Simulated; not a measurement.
Runs of the program on CaHg. Symmetry: Pm-3m, No. 221, cubic system. The conventional cell has a = 3.755 Å, b = 3.755 Å, c = 3.755 Å, α = 90.00°, β = 90.00°, γ = 90.00°. Hg (site symmetry m-3m) has 8 Ca at 3.25 Å as nearest neighbours. Ca (site symmetry m-3m) has 8 Hg at 3.25 Å as nearest neighbours. The cell comes from a database or a generator and needn't be the stable form of this composition.

```tsv
level	cutoff (eV)	gap on the mesh (eV)	pressure (GPa)	relaxed volume (Å³/atom)
r2SCAN	500	none	0.0	26.53
RPBE	420	none	0.0	28.93
revPBE	420	none	0.0	28.50
LDA	420	none	0.0	(b)
PBEsol	420	none	0.0	25.76
BLYP	420	none	0.0	(a)
```

Alike in all rows: task relaxation of cell and atoms; potentials or basis built-in PAW; no spin polarisation; cell relaxed; k mesh 7 × 7 × 7; smearing fermi-dirac 0.05 eV.

**Question.** Fill in the values left out.

**Answer.** (a) 28.77; (b) 24.48.

Caveats: the plane-wave basis is chosen anew once the cell has moved, so the energies of steps on either side of that aren't comparable; the PAW data sets come from PBE, with cores solved anew for the run's functional, which leaves a small shift of forces and pressure.

A k mesh can miss the band edges, and the runs leave out spin-orbit coupling on Hg.

A gap of «none» marks a metal or a gap under the smearing width.

Runs at the PBE level aren't shown here.

Wall times with 2 atoms in the input: PBEsol cell relaxation, 2.8 s; LDA cell relaxation, 2.8 s; BLYP cell relaxation, 2.9 s; revPBE cell relaxation, 3 s; RPBE cell relaxation, 3.5 s; r2SCAN cell relaxation, 5.5 s. They ran on 2 threads of Arm Neoverse V2. Each time covers all that its run computed. The hosts were shared, and the program was a development build.
